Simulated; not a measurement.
# BaO2 (I4/mmm): notebook

Aim: see how the results for BaO2 move with the level of theory and the settings. Levels: r2SCAN, PBEsol, RPBE. Tasks: band structure.

Program: an electronic-structure code. These are calculated values, not measurements. Logs are shortened: lines on timing, memory, paths and dates and some standing lists are left out, and cuts for length are marked.

**1. Starting point**

Symmetry: I4/mmm, No. 139, tetragonal system. Conventional cell: a = 3.802 Å, b = 3.802 Å, c = 6.779 Å, α = 90.00°, β = 90.00°, γ = 90.00°. Around Ba (site symmetry 4/mmm) lie 10 O at 2.65 to 2.79 Å. O (site symmetry 4mm) has 1 O at 1.48 Å as nearest neighbours.

**2. Band structure, r2SCAN, spin-orbit coupling, no magnetisation**

The input, input.yaml:

```yaml
crystal:
  lattice:
    - [-1.9008, 1.9008, 3.3893]
    - [1.9008, -1.9008, 3.3893]
    - [1.9008, 1.9008, -3.3893]
  atoms:
    - { symbol: Ba, position: [0.0, 0.0, 0.0] }
    - { symbol: O, position: [0.6093, 0.6093, 0.0] }
    - { symbol: O, position: [0.3907, 0.3907, 0.0] }
hamiltonian:
  xc: r2scan
  pseudopotentials: { kind: paw_fr }
magnetization:
  noncollinear: true
  spin_orbit: true
kpoints:
  mp_grid: { grid: [7, 7, 7] }
  band_path:
    path:
      - [[0.0, 0.0, 0.0], [0.0, 0.0, 0.5], [-0.1572616499, 0.1572616499, 0.5], [-0.3286308249, 0.3286308249, 0.3286308249], [0.0, 0.0, 0.0], [0.5, 0.5, -0.5], [0.3286308249, 0.6713691751, -0.3286308249], [0.0, 0.5, 0.0], [0.25, 0.25, 0.25], [0.5, 0.5, -0.1572616499], [0.5, 0.5, -0.5]]
      - [[0.0, 0.0, 0.5], [0.25, 0.25, 0.25]]
    npoints: 14
scf:
  occupations: { method: fermi_dirac, width: 0.05 }
  n_extra_bands: 7
output:
  forces: true
  stress: true
  eigenvalues: true
  fatbands: true
  write_density: true
  write_potential: true
  elf: true
  volumetric_format: npy
```

Potentials or basis: built-in PAW.

On the command line:

```sh
$ dft run input.yaml --threads 2 --pin off --max-ram 5632MiB --backend cpu --events-out ev --progress --plain --runs-dir out
```

Output:

```text
Warning: RAYON_NUM_THREADS=2 ignored (pool sized by the plan → 2); use --threads N
scf.n_extra_bands = 7 over 22 filled bands (N_el = 22.0): the run solves 29 bands
Engine: dft, aarch64-unknown-linux-gnu
Pseudopotentials: kind: paw_fr
Pseudopotential: Ba, paw_fr, valence charge 10, recommended cutoff 500 eV (meta_gga), Ba.paw#standard-fr
Pseudopotential: O, paw_fr, valence charge 6, recommended cutoff 500 eV (meta_gga), O.paw#standard-fr
Functional definition: r2SCAN
  parameter k0 = 0.174
  parameter k1 = 0.065
  parameter a1 = 4.9479
  exchange = r2scan_x(k0 = k0, k1 = k1, a1 = a1)
  correlation = r2scan_c
non-collinear run that drives no moment, with spin-orbit: no starting moment large enough to seed its density (crystal.atoms[].spin), no starting occupations that ask for one, no magnetisation constraint and no magnetic field, so the semilocal B_xc is pinned to zero
Crystal: 3 atoms, lattice volume = 48.983 Å³
Basis set: ecut = 500 eV, 1241 PW (Γ), exchange–correlation on 128×128×128 points (64 copies of the dense FFT grid, shifted against one another)
Bands: 29, of which v1, the nominal top of the filled ones, is band 22 counted from 1 (21 counted from 0)
Symmetry: 16 space group operations + 16 with time reversal
Magnetic group: BNS 139.532 (UNI 1192), of the structure as read, at distance tolerance 3.7e-5 Å
k-points: 40 of 343
Projection manifold: j_resolved (fully-relativistic pseudo-atomic orbitals)
Non-local potential: Ba, projectors of the file, l = 0: 3, l = 1: 4, l = 2: 4, l = 3: 4
Non-local potential: O, projectors of the file, l = 0: 2, l = 1: 4, l = 2: 2
PAW form: soft (Blöchl's): semilocal exchange-correlation on the pseudo side does not see the compensation charge
PAW frozen core: Ba, regenerated for the run's functional (the file was generated under x = pbe(κ = 0.804, μ = 0.2195149727645171), c = pbe(β = 0.06672455060314922))
PAW frozen core: O, regenerated for the run's functional (the file was generated under x = pbe(κ = 0.804, μ = 0.2195149727645171), c = pbe(β = 0.06672455060314922))
PAW one-centre angular grid: Ba, 302 points (default); XC on 160 Gauss nodes
PAW one-centre angular grid: O, 302 points (default); XC on 160 Gauss nodes
Initial density: superposition of atomic densities (chi_scale 0.1, normalization cell, long waves kept (reshape's long-wave potential 0.00 eV rms))
Initial wavefunctions: pseudopotential atomic-orbital guess
Functional: x = r2scan, c = r2scan; τ floored in thin density (d = 2e-4 eV/Å³)
SCF iter   1: F=—  HF=-7090.376282 eV  |F-HF|=—  |Δ(HF+E_count)|=         —  Δρ=1.13e-1  dr2=5.00e0  dr2_τ=2.13e-2  dr2_m=0.00e0 (ungated)  ethr=3.10e-3  |M|=0.00e0 ∫|m|=0.00e0 μB  |m|>n=0.0e0 m-floor=0.0e0 τ_xc=0.0e0  β_m=0.30  ⟨swp⟩=11.7  Hψ=8168  notcnv=0  defer=2
preconditioner: auto → none  [insulator: Δε(μ)=0.830 eV  Ē_g=14.185 eV  σ=0.050 eV  W_gap=1.00  n_scr=14 (ndim 8)  ℏωp=23.7 eV  f_vac=0.000  D(μ)=0.00/eV (n_scr^D=0)  ε∞_Penn≈3.8]
SCF iter   2: F=—  HF=-7089.239056 eV  |F-HF|=—  |Δ(HF+E_count)|=    1.14e0  Δρ=6.22e-2  dr2=6.63e-1  dr2_τ=2.02e-2  dr2_m=0.00e0 (ungated)  ethr=3.10e-3  |M|=0.00e0 ∫|m|=0.00e0 μB  |m|>n=0.0e0 m-floor=0.0e0 τ_xc=0.0e0  β_m=0.34  ⟨swp⟩=4.7  Hψ=2969  notcnv=0  defer=62
SCF iter   3: F=—  HF=-7089.185846 eV  |F-HF|=—  |Δ(HF+E_count)|=   5.32e-2  Δρ=3.66e-2  dr2=2.03e-1  dr2_τ=3.12e-3  dr2_m=0.00e0 (ungated)  ethr=3.02e-3  |M|=0.00e0 ∫|m|=0.00e0 μB  |m|>n=0.0e0 m-floor=0.0e0 τ_xc=0.0e0  β_m=0.54  ⟨swp⟩=2.1  Hψ=1321  notcnv=0  defer=62
SCF iter   4: F=—  HF=-7089.203953 eV  |F-HF|=—  |Δ(HF+E_count)|=   1.81e-2  Δρ=4.31e-3  dr2=2.27e-3  dr2_τ=1.03e-4  dr2_m=0.00e0 (ungated)  ethr=9.24e-4  |M|=0.00e0 ∫|m|=0.00e0 μB  |m|>n=0.0e0 m-floor=0.0e0 τ_xc=0.0e0  β_m=0.61  ⟨swp⟩=2.1  Hψ=2129  notcnv=0  defer=62
SCF iter   5: F=—  HF=-7089.205562 eV  |F-HF|=—  |Δ(HF+E_count)|=   1.61e-3  Δρ=5.74e-4  dr2=5.52e-5  dr2_τ=2.94e-6  dr2_m=0.00e0 (ungated)  ethr=1.03e-5  |M|=0.00e0 ∫|m|=0.00e0 μB  |m|>n=0.0e0 m-floor=0.0e0 τ_xc=0.0e0  β_m=0.75  ⟨swp⟩=2.4  Hψ=1925  notcnv=0  defer=62
SCF iter   6: F=—  HF=-7089.205542 eV  |F-HF|=—  |Δ(HF+E_count)|=   2.02e-5  Δρ=4.86e-5  dr2=8.29e-7  dr2_τ=4.13e-8  dr2_m=0.00e0 (ungated)  ethr=2.51e-7  |M|=0.00e0 ∫|m|=0.00e0 μB  |m|>n=0.0e0 m-floor=0.0e0 τ_xc=0.0e0  β_m=0.73  ⟨swp⟩=2.4  Hψ=1924  notcnv=0  defer=62
SCF iter   7: F=-7089.205542 eV  HF=-7089.205542 eV  |F-HF|=1.60e-8  |Δ(HF+E_count)|=   1.82e-8  Δρ=1.43e-5  dr2=3.04e-8  dr2_τ=2.25e-9  dr2_m=0.00e0 (ungated)  ethr=4.55e-10  |M|=0.00e0 ∫|m|=0.00e0 μB  |m|>n=0.0e0 m-floor=0.0e0 τ_xc=0.0e0  ⟨swp⟩=16.5  Hψ=10572  notcnv=0
SCF 1 converged in 7 iterations: F = -7089.205542 eV  dr2 = 3.04e-8
NSCF: frozen V_eff on 156 k-points
SCF converged after 7 iterations
Magnetization: |M| = 0.0000 μB,  M = (+0.0000, +0.0000, +0.0000) μB
Absolute magnetization: 0.0000 μB (∫|m|)
  site 0: m = (+0.0000, +0.0000, +0.0000) μB, |m| = 0.0000 μB  (R = 1.09 Å)
  site 1: m = (+0.0000, +0.0000, +0.0000) μB, |m| = 0.0000 μB  (R = 0.61 Å)
  site 2: m = (+0.0000, +0.0000, +0.0000) μB, |m| = 0.0000 μB  (R = 0.61 Å)
Free energy (F): -7089.205542 eV
Harris-Foulkes:  -7089.205542 eV  (|F-HF|=1.60e-8)
Internal energy: -7089.205542 eV  (E = F + TS)
E sigma→0 (E₀):  -7089.205542 eV
Fermi energy:    9.847558 eV
--- Per-component energies (eV) ---
  E_band       = -40.706280
  E_kinetic    = 520.932984
  E_local      = -956.645973  (includes V_loc(G=0)·N_el)
  E_nonlocal   = 151.199754
  E_hartree    = 345.636409
  E_xc         = -305.043545
  E_vxc        = -360.861396  (∫ρ·V_xc dr)
  E_paw        = -5556.639605  (= ΣΔE_a)
  E_vpaw       = -107.689616  (= ΣTr[D̂ρ^β])
  E_aug_tail   = 0.001989  (compensation charges beyond the density's cutoff)
  E_vtau       = 21.083585  (kinetic-family band-sum trace: ∫τ·v_τ [+ j·A + Jᵃ·Aᵃ] dr)
  E_ewald      = -1288.653188
  E_core_change = 0.005634  (= ΣΔE_core)
  E_smearing   = -0.000000  (= −TS)
  E_closure    = 0.000000  (closes the sum)
  Σ components = -7089.205542   (vs F -7089.205542, Δ=0.00e0)
--- Forces (eV/Å), atoms counted from 1 ---
  atom   1  Ba    -0.00000000     0.00000000     0.00000000
  atom   2  O      0.00000000     0.00000000    -0.12508054
  atom   3  O     -0.00000000    -0.00000000     0.12508054
  max |Σ_I F_I| component: 1.29e-26 eV/Å
--- Stress (GPa, compression-positive) ---
        0.914485       0.000000       0.000000
        0.000000       0.914485       0.000000
       -0.000000       0.000000       1.486595
  P = ⅓ Tr σ = 1.1052 GPa (11.052 kbar)
--- Band table (eV; the first three rows and the last of 40) ---
  k-point 0: bands = ["-18.3938", "-18.3938", "-13.1596", "-13.1596", "-6.7911", "-6.7911", "-4.0830", "-4.0830", "-2.0746", "-2.0746", "-2.0706", "-2.0706", "2.1865", "2.1865", "4.7497", "4.7497", "4.8775", "4.8775", "7.2779", "7.2779", "7.3033", "7.3033", "12.3325", "12.3325", "13.9355", "13.9355", "14.3449", "14.3449", "16.5424"]
  k-point 1: bands = ["-18.3019", "-18.3019", "-13.2795", "-13.2795", "-6.8518", "-6.8518", "-4.1031", "-4.1031", "-2.1935", "-2.1935", "-1.9968", "-1.9968", "2.2836", "2.2836", "4.1021", "4.1021", "4.8626", "4.8626", "7.0598", "7.0598", "7.6703", "7.6703", "13.2157", "13.2157", "14.2753", "14.2753", "14.8488", "14.8488", "15.8843"]
  k-point 2: bands = ["-18.1089", "-18.1089", "-13.4452", "-13.4452", "-7.0128", "-7.0128", "-4.3030", "-4.3030", "-2.5768", "-2.5768", "-2.1330", "-2.1330", "2.5281", "2.5281", "3.9821", "3.9821", "5.0229", "5.0229", "6.5902", "6.5902", "8.2134", "8.2134", "14.1301", "14.1301", "15.4414", "15.4414", "15.5207", "15.5207", "15.8227"]
  k-point 39: bands = ["-18.1415", "-18.1415", "-13.3731", "-13.3731", "-7.8272", "-7.8272", "-4.0120", "-4.0120", "-2.3621", "-2.3621", "-1.7455", "-1.7455", "3.1213", "3.1213", "4.5426", "4.5426", "4.7237", "4.7237", "8.3865", "8.3865", "8.4154", "8.4154", "11.6097", "11.6097", "13.5124", "13.5124", "15.6888", "15.6888", "16.0379"]
```

It took 64 s on 2 threads of Arm Neoverse V1, shared host; peak memory 0.69 GiB.

Results:

```
Free energy             : -7089.2055 eV
Pressure                : 1.1 GPa
Largest force           : 0.125 eV/Å
Band gap on the k mesh  : 2.76 eV, indirect (least direct gap 2.77 eV)
Band gap along the path : 2.68 eV, direct
```

Forces in eV/Å, atoms in the order of the input:
```
Ba   0.000  0.000  0.000
O    0.000  0.000 -0.125
O    0.000  0.000  0.125
```

Levels at the corners of the path, in eV from the valence-band top:
| point | band 20 | band 21 | band 22 | band 23 | band 24 | band 25 |
| --- | --- | --- | --- | --- | --- | --- |
| Γ | -1.18 | -1.15 | -1.15 | 3.88 | 3.88 | 5.48 |
| X | -2.25 | -0.25 | -0.25 | 5.56 | 5.56 | 6.94 |
| Y | -1.54 | -0.19 | -0.19 | 5.41 | 5.41 | 6.57 |
| S | -0.31 | -0.22 | -0.22 | 5.01 | 5.01 | 5.18 |
| Γ | -1.18 | -1.15 | -1.15 | 3.88 | 3.88 | 5.48 |
| Z | -0.03 | 0.00 | 0.00 | 2.68 | 2.68 | 5.03 |
| S1 | -0.31 | -0.22 | -0.22 | 5.01 | 5.01 | 5.18 |
| N | -0.50 | -0.40 | -0.40 | 3.78 | 3.78 | 5.61 |
| P | -1.19 | -1.18 | -1.18 | 4.20 | 4.20 | 7.06 |
| Y1 | -1.54 | -0.19 | -0.19 | 5.41 | 5.41 | 6.57 |
| Z | -0.03 | 0.00 | 0.00 | 2.68 | 2.68 | 5.03 |
| X | -2.25 | -0.25 | -0.25 | 5.56 | 5.56 | 6.94 |
| P | -1.19 | -1.18 | -1.18 | 4.20 | 4.20 | 7.06 |

Caveat: the k mesh misses the band edges, so the gap on the mesh is wider than the one along the path; the PAW data sets come from PBE, with cores solved anew for the run's functional, which leaves a small shift of forces and pressure.

**3. Band structure, PBEsol, spin-orbit coupling, no magnetisation**

Changes to input.yaml since step 2:

```diff
@@ -10,3 +10,3 @@
 hamiltonian:
-  xc: r2scan
+  xc: pbesol
   pseudopotentials: { kind: paw_fr }
@@ -30,5 +30 @@
   fatbands: true
-  write_density: true
-  write_potential: true
-  elf: true
-  volumetric_format: npy
```

Potentials or basis: built-in PAW.

On the command line:

```sh
$ dft run input.yaml --threads 2 --pin off --max-ram 5632MiB --backend cpu --events-out ev --progress --plain --runs-dir out
```

Wall time 30 s (2 threads of Arm Neoverse V2, shared host); peak memory 0.49 GiB.

The run converged. Its results:

| Item | Value |
| --- | --- |
| Free energy | -6989.7974 eV |
| Pressure | -1.8 GPa |
| Largest force | 0.261 eV/Å |
| Band gap on the k mesh | 2.18 eV, indirect (least direct gap 2.18 eV) |
| Band gap along the path | 2.09 eV, direct |

Forces in eV/Å, atoms in the order of the input:
```
Ba   0.000  0.000  0.000
O    0.000  0.000 -0.261
O    0.000  0.000  0.261
```

Stress tensor (GPa, compression positive):
```
-1.58  0.00  0.00
 0.00 -1.58  0.00
 0.00  0.00 -2.10
```

Levels at the corners of the path, in eV from the valence-band top:
```csv
point,band 19,band 20,band 21,band 22,band 23,band 24,band 25,band 26
Γ,-1.21,-1.21,-1.19,-1.19,3.28,3.28,4.55,4.55
X,-2.34,-2.34,-0.26,-0.26,4.75,4.75,6.34,6.34
Y,-1.61,-1.61,-0.20,-0.20,4.62,4.62,5.95,5.95
S,-0.33,-0.33,-0.23,-0.23,4.38,4.38,4.44,4.44
Γ,-1.21,-1.21,-1.19,-1.19,3.28,3.28,4.55,4.55
Z,-0.03,-0.03,0.00,0.00,2.09,2.09,4.26,4.26
S1,-0.33,-0.33,-0.23,-0.23,4.38,4.38,4.44,4.44
N,-0.52,-0.52,-0.41,-0.41,3.08,3.08,4.95,4.95
P,-1.24,-1.24,-1.23,-1.23,3.46,3.46,6.42,6.42
Y1,-1.61,-1.61,-0.20,-0.20,4.62,4.62,5.95,5.95
Z,-0.03,-0.03,0.00,0.00,2.09,2.09,4.26,4.26
X,-2.34,-2.34,-0.26,-0.26,4.75,4.75,6.34,6.34
P,-1.24,-1.24,-1.23,-1.23,3.46,3.46,6.42,6.42
```

Caveat: the k mesh misses the band edges, so the gap on the mesh is wider than the one along the path; the pressure holds a Pulay correction of +0.5 GPa for the finite cutoff; the PAW data sets come from PBE, with cores solved anew for the run's functional, which leaves a small shift of forces and pressure.

**4. Band structure, RPBE**

Changes to input.yaml since step 3:

```diff
@@ -10,9 +10,6 @@
 hamiltonian:
-  xc: pbesol
-  pseudopotentials: { kind: paw_fr }
-magnetization:
-  noncollinear: true
-  spin_orbit: true
+  xc: rpbe
+  pseudopotentials: { kind: paw }
 kpoints:
-  mp_grid: { grid: [7, 7, 7] }
+  mp_grid: { grid: [10, 10, 10] }
   band_path:
@@ -29,2 +26,2 @@
   eigenvalues: true
-  fatbands: true
+  fatbands: false
```

On the command line:

```sh
$ dft run input.yaml --threads 2 --pin off --max-ram 5632MiB --backend cpu --events-out ev --progress --plain --runs-dir out
```

It took 3.9 s on 2 threads of Arm Neoverse V2, shared host; peak memory 0.36 GiB.

The run converged. Its results:

```
Free energy             : -7098.1414 eV
Pressure                : 6.4 GPa
Largest force           : 0.246 eV/Å
Band gap on the k mesh  : 2.41 eV, direct
Band gap along the path : 2.41 eV, direct
```

Forces in eV/Å, atoms in the order of the input:
```
Ba   0.000  0.000  0.000
O    0.000  0.000  0.246
O    0.000  0.000 -0.246
```

Stress tensor (GPa, compression positive):
```
5.55 0.00 0.00
0.00 5.55 0.00
0.00 0.00 7.95
```

Levels at the corners of the path, in eV from the valence-band top:
```
point  band 7  band 8  band 9  band 10  band 11  band 12  band 13  band 14  band 15  band 16
    Γ   -6.26   -3.52   -3.52    -1.14    -1.14     3.55     4.97     5.21     7.39     7.46
    X   -5.69   -3.20   -3.14    -2.21    -0.23     4.91     6.50     6.70     8.04     8.06
    Y   -5.61   -4.00   -3.29    -1.52    -0.18     4.79     6.11     6.69     7.50     8.12
    S   -5.53   -4.38   -4.29    -0.29    -0.21     4.60     4.66     5.75     7.75     7.77
    Γ   -6.26   -3.52   -3.52    -1.14    -1.14     3.55     4.97     5.21     7.39     7.46
    Z   -5.31   -3.50   -3.50     0.00     0.00     2.41     4.44     6.18     8.09     8.25
   S1   -5.53   -4.38   -4.29    -0.29    -0.21     4.60     4.66     5.75     7.75     7.77
    N   -4.92   -4.68   -4.57    -0.48    -0.38     3.27     5.16     6.18     7.31     8.32
    P   -4.89   -3.25   -3.25    -1.16    -1.16     3.63     6.61     6.61     6.72     9.26
   Y1   -5.61   -4.00   -3.29    -1.52    -0.18     4.79     6.11     6.69     7.50     8.12
    Z   -5.31   -3.50   -3.50     0.00     0.00     2.41     4.44     6.18     8.09     8.25
    X   -5.69   -3.20   -3.14    -2.21    -0.23     4.91     6.50     6.70     8.04     8.06
    P   -4.89   -3.25   -3.25    -1.16    -1.16     3.63     6.61     6.61     6.72     9.26
```

Caveat: the pressure holds a Pulay correction of +0.4 GPa for the finite cutoff; spin-orbit coupling is left out, which moves the levels of the heavy elements; the PAW data sets come from PBE, with cores solved anew for the run's functional, which leaves a small shift of forces and pressure.

**5. Summary**

```tsv
level	spin	k mesh	cutoff (eV)	gap on the mesh (eV)	pressure (GPa)	largest force (eV/Å)
r2SCAN	SOC, no magnetisation	7 × 7 × 7	500	2.76	1.1	0.13
PBEsol	SOC, no magnetisation	7 × 7 × 7	420	2.18	-1.8	0.26
RPBE	off	10 × 10 × 10	420	2.41	6.4	0.25
```

Alike in all rows: task band structure; potentials or basis built-in PAW; cell as given; smearing fermi-dirac 0.05 eV.

The pressure there spans -1.8 GPa (PBEsol) to 6.4 GPa (RPBE); a positive pressure means that this level wants a larger cell, a negative one a smaller.

Caveats: the PAW data sets come from PBE, with cores solved anew for the run's functional, which leaves a small shift of forces and pressure; the k mesh misses the band edges, so the gap on the mesh is wider than the one along the path (some runs); spin-orbit coupling is left out, which moves the levels of the heavy elements (some runs).

Total energies depend on the potentials used, so only differences within one code and one set of settings carry meaning.
